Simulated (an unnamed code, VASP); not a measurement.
# Two plane-wave programs on RbCl

```
CELL_PARAMETERS angstrom
3.99848 0.00000 0.00000
0.00000 3.99848 0.00000
0.00000 0.00000 3.99848
ATOMIC_POSITIONS crystal
Rb 0.00000 0.00000 0.00000
Cl 0.50000 0.50000 0.50000
```

Measurements of this composition are mostly on another form, of space group No. 225.

Alike in both runs: functional PBE; k mesh 6 × 6 × 6; occupations gaussian, width 0.02 eV; no spin polarisation.

The unnamed code relaxed the structure, and its values are those at the end. VASP's run is a single point on that final structure, the one shown.

|  | VASP | unnamed code |
| --- | --- | --- |
| version | VASP 6.6.1 | unnamed code |
| potentials or method | VASP PAW PBE potentials, release 64 (Rb_sv, Cl) | scalar-relativistic, plane waves, PAW |
| plane-wave cutoff (eV) | 520 | 420 |
| valence electrons in the cell | 16 | 16 |

```tsv
	VASP	unnamed code	unnamed code less VASP
gap on the k mesh at the Fermi level (eV)	4.76	4.77	+0.001
least direct gap on the mesh (eV)	4.86	4.86	0.000
pressure (GPa)	0.0	0.0	0.00
```

With one functional, cell and mesh, what is left measures potentials, basis and numerics.

A k mesh can miss the band edges. Expect the measured gap to be larger: semilocal functionals such as PBE lack the derivative discontinuity.
